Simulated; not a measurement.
# WN2: how settings move the results

One table from this session's results is given with a row withheld; the runs are named, their logs left out.

Computed with an electronic-structure code (DFT PBE, scalar-relativistic, plane waves, PAW for the base; runs at other levels say so in their headings and inputs, unless a step's input says otherwise).

1 further run of the same task is left out (set aside as unsound or not needed).

### The system as given

It takes space group P6_3/mmc (No. 194, hexagonal). Conventional cell: a = 2.923 Å, b = 2.923 Å, c = 7.761 Å, α = 90.00°, β = 90.00°, γ = 120.00°. Around W (site symmetry -6m2) lie 6 N at 2.09 Å. Around N (site symmetry 3m) lie 1 N at 1.40 Å.

Structure file:

```
CELL_PARAMETERS angstrom
2.92256 0.00000 0.00000
-1.46128 2.53101 0.00000
0.00000 0.00000 7.76140
ATOMIC_POSITIONS crystal
W 0.33333 0.66667 0.75000
W 0.66667 0.33333 0.25000
N 0.00000 0.00000 0.90959
N 0.00000 0.00000 0.09041
N 0.00000 0.00000 0.40959
N 0.00000 0.00000 0.59041
```

The structure comes from the Materials Project (structure only); it is used as listed.

### The base input

Contents of input.yaml:

```yaml
crystal:
  lattice:
    - [2.9225578915, 0.0, 0.0]
    - [-1.4612789458, 2.5310093781, 0.0]
    - [0.0, 0.0, 7.76139633]
  atoms:
    - { symbol: W, position: [0.33333333, 0.66666667, 0.75] }
    - { symbol: W, position: [0.66666667, 0.33333333, 0.25] }
    - { symbol: "N", position: [0.0, 0.0, 0.9095909] }
    - { symbol: "N", position: [0.0, 0.0, 0.0904091] }
    - { symbol: "N", position: [0.0, 0.0, 0.4095909] }
    - { symbol: "N", position: [0.0, 0.0, 0.5904091] }
basis:
  ecutwfc: 420
kpoints:
  mp_grid: { grid: [12, 12, 4] }
hamiltonian:
  xc: pbe
scf:
  occupations: { method: gaussian, width: 0.02 }
output:
  forces: true
  stress: true
  eigenvalues: true
  populations: true
```

Its results, from an earlier run: -3717.8704 eV/atom at zero smearing, pressure 3.36 GPa, largest force 0.053 eV/Å, gap on the mesh 1.30 eV, in 6 SCF cycles and 5.5 s.

Set-up of the first run:

Contents of input.yaml:

```yaml
crystal:
  lattice:
    - [2.9225578915, 0.0, 0.0]
    - [-1.4612789458, 2.5310093781, 0.0]
    - [0.0, 0.0, 7.76139633]
  atoms:
    - { symbol: W, position: [0.3333333333, 0.6666666667, 0.75] }
    - { symbol: W, position: [0.6666666667, 0.3333333333, 0.25] }
    - { symbol: "N", position: [0.0, 0.0, 0.9095909] }
    - { symbol: "N", position: [0.0, 0.0, 0.0904091] }
    - { symbol: "N", position: [0.0, 0.0, 0.4095909] }
    - { symbol: "N", position: [0.0, 0.0, 0.5904091] }
basis:
  ecutwfc: 420
kpoints:
  mp_grid: { grid: [12, 12, 4] }
hamiltonian:
  xc: lda
scf:
  occupations: { method: gaussian, width: 0.02 }
output:
  forces: true
  stress: true
  eigenvalues: true
  write_density: true
  write_potential: true
  elf: true
  volumetric_format: npy
relax:
  adjacent_minimum: "off"
  f_tol: 0.01
  max_steps: 60
  cell: { stress_tol: 0.05 }
```

The run is started by

```console
> dft run input.yaml --threads 1 --pin off --max-ram 2560MiB --backend cpu --events-out ev --progress --plain --runs-dir out
```

Steps of the session up to this table: Relaxing with functional LDA; Relaxing with functional PBEsol; Relaxation, functional: PBE; Relaxation, functional: r2SCAN.

One table of the session follows, with a row left open; its other results are not shown here.

| functional | a (Å) | c (Å) | volume (Å³/atom) | gap on the mesh (eV) |
| --- | --- | --- | --- | --- |
| LDA | 2.883 | 7.696 | 9.24 | 1.42 |
| PBEsol | 2.902 | 7.740 | 9.40 | 1.32 |
| PBE | ? | ? | ? | ? |
| r2SCAN | 2.916 | 7.747 | 9.51 | 1.46 |

Q: Estimate the row for PBE from the others.

The run gave: a (Å): 2.931; c (Å): 7.786; volume (Å³/atom): 9.65; gap on the mesh (eV): 1.27. In the column «a (Å)» it is the highest.

CPU times come from a shared host, so they are rough.

Wall-clock times with 6 atoms in the input, where recorded: PBE single point, 5.2 s; LDA cell relaxation, 37 s; PBEsol cell relaxation, 40 s; PBE cell relaxation, 46 s; r2SCAN cell relaxation, 55 s. They ran on one thread of Intel Xeon Platinum 8259CL (Skylake/Cascade Lake) or Intel Xeon at 2.7 GHz. This isn't a like-for-like benchmark. The machines were shared, and the program was a development build.
